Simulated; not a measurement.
# MnAlPd2: what changed settings do, part 3 of 4

The task: vary one input for MnAlPd2 at random, run each variation, and where one fails, undo its changes one group at a time.

DFT PBE, scalar-relativistic, plane waves, PAW for the reference; the trials change it, as their inputs show. Earlier steps stand in the parts before.

These settings were drawn at random to show what each does; none of the numbers is a converged property of the crystal.

The input of step 2, to which the differences refer:

```yaml
crystal:
  lattice:
    - [2.935162, 0.0, 0.0]
    - [0.0, 2.935162, 0.0]
    - [0.0, 0.0, 6.900414]
  atoms:
    - { symbol: Mn, position: [0.0, 0.0, 0.5], spin: 4.0 }
    - { symbol: Al, position: [0.0, 0.0, 0.0] }
    - { symbol: Pd, position: [0.5, 0.5, 0.233911] }
    - { symbol: Pd, position: [0.5, 0.5, 0.766089] }
basis:
  ecutwfc: 420
kpoints:
  mp_grid: { grid: [6, 6, 2] }
hamiltonian:
  xc: pbe
scf:
  occupations: { method: gaussian, width: 0.1 }
  lower_state_search: "off"
output:
  forces: true
  stress: true
  eigenvalues: true
  populations: true
magnetization:
  spin_polarized: true
```

## (5) Trial 3

Contents of input.yaml:

```yaml
crystal:
  lattice:
    - [2.935162, 0.0, 0.0]
    - [0.0, 2.935162, 0.0]
    - [0.0, 0.0, 6.900414]
  atoms:
    - { symbol: Mn, position: [0.0, 0.0, 0.5], spin: 4.4 }
    - { symbol: Al, position: [0.0, 0.0, 0.0] }
    - { symbol: Pd, position: [0.5, 0.5, 0.233911], spin: 0.19 }
    - { symbol: Pd, position: [0.5, 0.5, 0.766089], spin: 0.19 }
basis:
  ecutwfc: 420
kpoints:
  mp_grid: { grid: [2, 2, 1] }
hamiltonian:
  xc: pbe
scf:
  occupations: { method: gaussian, width: 0.1 }
  lower_state_search: "off"
output:
  forces: true
  stress: true
  eigenvalues: true
  populations: true
magnetization:
  spin_polarized: true
```

On the command line:

```
> dft run input.yaml --threads 1 --pin off --max-ram 1331MiB --backend cpu --events-out ev --progress --plain --runs-dir out
```

What it wrote:

```text
Warning: RAYON_NUM_THREADS=1 ignored (pool sized by the plan → 1); use --threads N
Engine: dft, x86_64-unknown-linux-gnu
Pseudopotentials: kind: paw
Pseudopotential: Mn, paw, valence charge 15, recommended cutoff 420 eV (normal), Mn.paw
Pseudopotential: Al, paw, valence charge 3, recommended cutoff 420 eV (normal), Al.paw
Pseudopotential: Pd, paw, valence charge 18, recommended cutoff 420 eV (normal), Pd.paw
Functional definition: PBE
  parameter kappa = 0.804
  parameter beta = 0.06672455060314922
  exchange = pbe_x(kappa = kappa, mu = beta*pi^2/3)
  correlation = pbe_c(beta = beta)
Crystal: 4 atoms, lattice volume = 59.448 Å³
Basis set: ecut = 420 eV, 1139 PW (Γ), exchange–correlation on 40×40×96 points (8 copies of the dense FFT grid, shifted against one another)
Bands: 36, of which v1, the nominal top of the filled ones, is band 27 counted from 1 (26 counted from 0)
Symmetry: 16 space group operations
Space group: P4/mmm (ITA 123), of the structure as read, at distance tolerance 3.9e-5 Å
Magnetic group: BNS 123.339 (UNI 999), of the structure as read, at distance tolerance 3.9e-5 Å
k-points: 3 of 4
Non-local potential: Mn, projectors of the file, l = 0: 3, l = 1: 2, l = 2: 3, l = 3: 1
Non-local potential: Al, projectors of the file, l = 0: 2, l = 1: 2, l = 2: 1
Non-local potential: Pd, projectors of the file, l = 0: 2, l = 1: 2, l = 2: 2, l = 3: 1
PAW form: soft (Blöchl's): semilocal exchange-correlation on the pseudo side does not see the compensation charge
PAW one-centre angular grid: Mn, 590 points (default); XC on 64 Gauss nodes
PAW one-centre angular grid: Al, 110 points (default); XC on 64 Gauss nodes
PAW one-centre angular grid: Pd, 590 points (default); XC on 64 Gauss nodes
Initial density: superposition of atomic densities (chi_scale 0.1, normalization cell)
Starting moments: Σ|m| = 4.78 μB on 3 of 4 sites
Initial wavefunctions: pseudopotential atomic-orbital guess
Functional: x = pbe(κ = 0.804, μ = 0.2195149727645171), c = pbe(β = 0.06672455060314922)
SCF iter   1: F=—  HF=-18391.140097 eV  |F-HF|=—  |Δ(HF+E_count)|=         —  Δρ=2.66e-1 (↑1.47e-1 ↓2.66e-1)  dr2=1.43e2  dr2_m=5.07e0  M=2.561 μB ∫|m|=2.752 μB  β_m=0.30  ethr=3.10e-3  ⟨swp⟩=5.3  Hψ=782  notcnv=0  defer=1
preconditioner: auto → Kerker (q_TF=auto, 2.685 Å⁻¹)  [metal: Δε(μ)=0.096 eV  Ē_g=7.514 eV  σ=0.100 eV  W_gap=0.45  n_scr=16 (ndim 8)  ℏωp=26.4 eV  f_vac=0.000  D(μ)=5.19/eV (n_scr^D=56)]
spin=Collinear: Kerker preconditioning applied to the charge; magnetization (m = ρ↑ − ρ↓) channel mixes plain (no charge-response kernel on spin).
SCF iter   2: F=—  HF=-18385.867399 eV  |F-HF|=—  |Δ(HF+E_count)|=    5.27e0  Δρ=2.40e-1 (↑2.40e-1 ↓7.80e-2)  dr2=6.69e1  dr2_m=4.51e0  M=2.151 μB ∫|m|=2.247 μB  β_m=0.30  ethr=3.10e-3  ⟨swp⟩=3.7  Hψ=528  notcnv=0  defer=21
preconditioner: auto → none  [insulator: Δε(μ)=0.147 eV  Ē_g=8.531 eV  σ=0.100 eV  W_gap=0.70  n_scr=16 (ndim 8)  ℏωp=26.4 eV  f_vac=0.000  D(μ)=3.41/eV (n_scr^D=38)  ε∞_Penn≈10.6]
SCF iter   3: F=—  HF=-18382.830860 eV  |F-HF|=—  |Δ(HF+E_count)|=    3.04e0  Δρ=8.43e-2 (↑8.43e-2 ↓5.17e-2)  dr2=2.08e1  dr2_m=2.37e-1  M=4.116 μB ∫|m|=4.118 μB  β_m=1.00  ethr=3.10e-3  ⟨swp⟩=3.7  Hψ=527  notcnv=0  defer=18
SCF iter   4: F=—  HF=-18381.659572 eV  |F-HF|=—  |Δ(HF+E_count)|=    1.17e0  Δρ=5.81e-2 (↑2.58e-2 ↓5.81e-2)  dr2=2.80e0  dr2_m=8.05e-1  M=4.877 μB ∫|m|=4.885 μB  β_m=0.30  ethr=3.10e-3  ⟨swp⟩=2.8  Hψ=375  notcnv=0  defer=21
SCF iter   5: F=—  HF=-18381.645224 eV  |F-HF|=—  |Δ(HF+E_count)|=   1.43e-2  Δρ=4.20e-2 (↑4.20e-2 ↓3.89e-2)  dr2=1.06e-1  dr2_m=8.42e-1  M=4.982 μB ∫|m|=4.996 μB  β_m=0.30  ethr=3.10e-3  ⟨swp⟩=2.2  Hψ=296  notcnv=0  defer=19
SCF iter   6: F=—  HF=-18381.767367 eV  |F-HF|=—  |Δ(HF+E_count)|=   1.22e-1  Δρ=3.25e-2 (↑2.98e-2 ↓3.25e-2)  dr2=1.94e-2  dr2_m=5.24e-1  M=5.154 μB ∫|m|=5.164 μB  β_m=0.30  ethr=1.96e-4  ⟨swp⟩=2.7  Hψ=359  notcnv=0  defer=19
SCF iter   7: F=—  HF=-18381.847601 eV  |F-HF|=—  |Δ(HF+E_count)|=   8.02e-2  Δρ=2.59e-2 (↑2.28e-2 ↓2.59e-2)  dr2=2.20e-2  dr2_m=3.22e-1  M=5.250 μB ∫|m|=5.258 μB  β_m=0.30  ethr=3.59e-5  ⟨swp⟩=2.0  Hψ=310  notcnv=0  defer=19
SCF iter   8: F=—  HF=-18381.892813 eV  |F-HF|=—  |Δ(HF+E_count)|=   4.52e-2  Δρ=1.90e-2 (↑1.69e-2 ↓1.90e-2)  dr2=5.42e-3  dr2_m=1.75e-1  M=5.265 μB ∫|m|=5.274 μB  β_m=0.30  ethr=3.59e-5  ⟨swp⟩=1.8  Hψ=255  notcnv=0  defer=19
SCF iter   9: F=—  HF=-18381.918735 eV  |F-HF|=—  |Δ(HF+E_count)|=   2.59e-2  Δρ=1.49e-2 (↑1.26e-2 ↓1.49e-2)  dr2=5.93e-3  dr2_m=1.03e-1  M=5.315 μB ∫|m|=5.324 μB  β_m=0.30  ethr=1.00e-5  ⟨swp⟩=2.0  Hψ=250  notcnv=0  defer=19
Mixer restart at iter 9: flushing history
spin-set hold released at iteration 9 (site moments contracting): the magnetisation degrees of freedom join the quasi-Newton model from the next iteration; the mixer history was flushed
SCF iter  10: F=—  HF=-18381.934443 eV  |F-HF|=—  |Δ(HF+E_count)|=   1.57e-2  Δρ=1.07e-2 (↑1.07e-2 ↓8.92e-3)  dr2=9.23e-3  dr2_m=5.22e-2  M=5.291 μB ∫|m|=5.301 μB  β_m=0.58  ethr=1.00e-5  ⟨swp⟩=2.0  Hψ=320  notcnv=0  defer=19
SCF iter  11: F=—  HF=-18382.053072 eV  |F-HF|=—  |Δ(HF+E_count)|=   1.19e-1  Δρ=1.65e-2 (↑6.32e-3 ↓1.65e-2)  dr2=8.93e-1  dr2_m=2.18e-2  M=5.499 μB ∫|m|=5.504 μB  β_m=0.26  ethr=1.00e-5  ⟨swp⟩=2.8  Hψ=465  notcnv=0  defer=19  recentre
SCF iter  12: F=—  HF=-18381.951842 eV  |F-HF|=—  |Δ(HF+E_count)|=   1.01e-1  Δρ=5.90e-3 (↑3.54e-3 ↓5.90e-3)  dr2=5.58e-3  dr2_m=1.16e-2  M=5.414 μB ∫|m|=5.423 μB  β_m=0.29  ethr=1.00e-5  ⟨swp⟩=3.0  Hψ=451  notcnv=0  defer=18
SCF iter  13: F=—  HF=-18381.955911 eV  |F-HF|=—  |Δ(HF+E_count)|=   4.07e-3  Δρ=2.18e-3 (↑9.16e-4 ↓2.18e-3)  dr2=3.07e-3  dr2_m=8.62e-4  M=5.438 μB ∫|m|=5.449 μB  β_m=0.64  ethr=1.00e-5  ⟨swp⟩=1.8  Hψ=290  notcnv=0  defer=18
SCF iter  14: F=—  HF=-18381.956717 eV  |F-HF|=—  |Δ(HF+E_count)|=   8.05e-4  Δρ=1.05e-3 (↑6.95e-4 ↓1.05e-3)  dr2=1.04e-3  dr2_m=1.81e-4  M=5.448 μB ∫|m|=5.459 μB  β_m=0.76  ethr=5.69e-6  ⟨swp⟩=1.7  Hψ=219  notcnv=0  defer=18
SCF iter  15: F=—  HF=-18381.956904 eV  |F-HF|=—  |Δ(HF+E_count)|=   1.88e-4  Δρ=5.82e-4 (↑1.94e-4 ↓5.82e-4)  dr2=2.67e-4  dr2_m=5.91e-5  M=5.451 μB ∫|m|=5.461 μB  β_m=0.72  ethr=1.92e-6  ⟨swp⟩=2.0  Hψ=257  notcnv=0  defer=18
SCF iter  16: F=—  HF=-18381.956935 eV  |F-HF|=—  |Δ(HF+E_count)|=   3.08e-5  Δρ=1.98e-4 (↑1.24e-4 ↓1.98e-4)  dr2=6.87e-5  dr2_m=7.62e-6  M=5.453 μB ∫|m|=5.464 μB  β_m=0.53  ethr=4.95e-7  ⟨swp⟩=2.2  Hψ=277  notcnv=0  defer=18
SCF iter  17: F=—  HF=-18381.956918 eV  |F-HF|=—  |Δ(HF+E_count)|=   1.67e-5  Δρ=2.51e-5 (↑1.95e-5 ↓2.51e-5)  dr2=2.21e-7  dr2_m=2.15e-7  M=5.453 μB ∫|m|=5.464 μB  β_m=0.69  ethr=1.27e-7  ⟨swp⟩=2.0  Hψ=276  notcnv=0  defer=18
SCF iter  18: F=-18381.956919 eV  HF=-18381.956919 eV  |F-HF|=4.16e-8  |Δ(HF+E_count)|=   7.94e-7  Δρ=6.76e-6 (↑6.76e-6 ↓5.79e-6)  dr2=1.05e-8  dr2_m=1.82e-8  M=5.453 μB ∫|m|=5.464 μB  ethr=1.85e-10  ⟨swp⟩=9.7  Hψ=1090  notcnv=0
SCF 1 converged in 18 iterations: F = -18381.956919 eV  dr2 = 1.05e-8
SCF converged after 18 iterations
Magnetization: 5.4534 μB (29.7267 up, 24.2733 down)
Absolute magnetization: 5.4649 μB (∫|ρ↑−ρ↓|, with the PAW one-centre terms)
Spin contamination: 0.0274 ħ² per cell (⟨S²⟩ above its minimum at these occupations)
Per-site moments (μB) at R_I (Å): [(4.431066999349167, 1.1430746619384105), (0.0827990521104088, 1.0845574282686292), (0.18351816229943957, 1.0845574282686292), (0.18351816229943932, 1.0845574282686292)]
Free energy (F): -18381.956919 eV
Harris-Foulkes:  -18381.956919 eV  (|F-HF|=4.16e-8)
Internal energy: -18381.950522 eV  (E = F + TS)
E sigma→0 (E₀):  -18381.953720 eV
Entropy (-TS):   -0.006398 eV (-1.599 meV/atom)
Fermi energy:    15.542101 eV
--- Per-component energies (eV) ---
  E_band       = -629.466346
  E_kinetic    = 1351.519097
  E_local      = -6702.749900  (includes V_loc(G=0)·N_el)
  E_nonlocal   = 693.915145
  E_hartree    = 2795.803777
  E_xc         = -490.272157
  E_vxc        = -597.087770  (∫ρ·V_xc dr)
  E_paw        = -9272.360604  (= ΣΔE_a)
  E_vpaw       = -966.679349  (= ΣTr[D̂ρ^β])
  E_aug_tail   = 0.000384  (compensation charges beyond the density's cutoff)
  E_ewald      = -6757.806264
  E_smearing   = -0.006398  (= −TS)
  E_closure    = -0.000000  (closes the sum)
  Σ components = -18381.956919   (vs F -18381.956919, Δ=0.00e0)
--- Forces (eV/Å), atoms counted from 1 ---
  atom   1  Mn    -0.00000000     0.00000000    -0.00000000
  atom   2  Al    -0.00000000     0.00000000     0.00000000
  atom   3  Pd    -0.00000000     0.00000000     0.13497851
  atom   4  Pd    -0.00000000     0.00000000    -0.13497851
  max |Σ_I F_I| component: 2.78e-17 eV/Å
--- Stress (GPa, compression-positive) ---
       10.055714      -0.000000      -0.000000
       -0.000000      10.055714       0.000000
       -0.000000       0.000000       8.937370
  P = ⅓ Tr σ = 9.6829 GPa (96.829 kbar)
--- Band table (eV; the first three rows and the last of 6) ---
  k-point 0 ↑: bands = ["-68.7922", "-68.7911", "-65.8363", "-34.6128", "-34.5695", "-34.5695", "-34.5068", "-34.4967", "-34.4967", "-34.4675", "-34.4675", "-34.4276", "6.5976", "9.8487", "10.0337", "10.8143", "10.9609", "11.4937", "12.5501", "12.7097", "12.7097", "13.0939", "13.0939", "13.4236", "13.7358", "14.0784", "14.3198", "14.3561", "14.3791", "14.3791", "19.2424", "23.3889", "23.3889", "24.1312", "25.2117", "28.2135"]
  k-point 1 ↑: bands = ["-68.7845", "-68.7835", "-65.8309", "-34.6680", "-34.6510", "-34.6094", "-34.5337", "-34.4898", "-34.4893", "-34.4876", "-34.4736", "-34.4494", "9.4928", "10.1598", "10.9258", "11.0543", "11.9491", "12.0811", "12.4107", "12.4228", "12.6533", "12.9036", "12.9705", "13.7743", "14.1941", "14.2541", "14.3669", "14.4949", "14.5915", "14.7394", "16.1229", "19.3047", "19.9169", "24.6950", "25.5220", "26.3588"]
  k-point 2 ↑: bands = ["-68.7770", "-68.7760", "-65.8254", "-34.6661", "-34.6661", "-34.5960", "-34.5960", "-34.5454", "-34.5305", "-34.5305", "-34.4852", "-34.4635", "9.9359", "10.8030", "10.9609", "10.9713", "10.9713", "11.3226", "11.3226", "13.4619", "13.8471", "13.8908", "13.8908", "14.1168", "14.2600", "14.8259", "14.8426", "15.4234", "15.4234", "19.1084", "19.2642", "20.6018", "20.6018", "21.8661", "21.8661", "22.5385"]
  k-point 2 ↓: bands = ["-68.6441", "-68.6431", "-61.1000", "-34.4651", "-34.4651", "-34.4622", "-34.4622", "-34.3515", "-34.3299", "-29.9549", "-29.9549", "-29.9217", "10.2677", "10.9623", "11.2183", "11.2183", "12.0378", "12.2866", "12.2866", "14.3597", "14.9808", "14.9972", "15.6355", "16.0020", "16.0020", "16.4236", "16.4236", "17.9199", "18.6791", "19.3477", "19.4617", "21.6691", "21.6691", "22.8296", "22.8296", "23.4053"]
--- Löwdin populations: 4 sites ---
  site symbol       q [e]    m [muB]
     0     Mn     14.2676     4.6124
     1     Al      4.0112     0.2875
     2     Pd     17.3850     0.1591
     3     Pd     17.3850     0.1591
  spilling = 0.017616 (of n_electrons = 54.000000)
```

Run time: 4.4 s. Hardware: 1 thread of an x86-64 CPU, shared host; peak memory 0.32 GiB.

The run converges in 18 SCF iterations on 3 irreducible k-points: energy 575 meV per atom above the reference, pressure 9.68 GPa, largest force 0.135 eV/Å, no gap on the mesh, cell moment 5.45 μB.

[end of part 3 of 4]
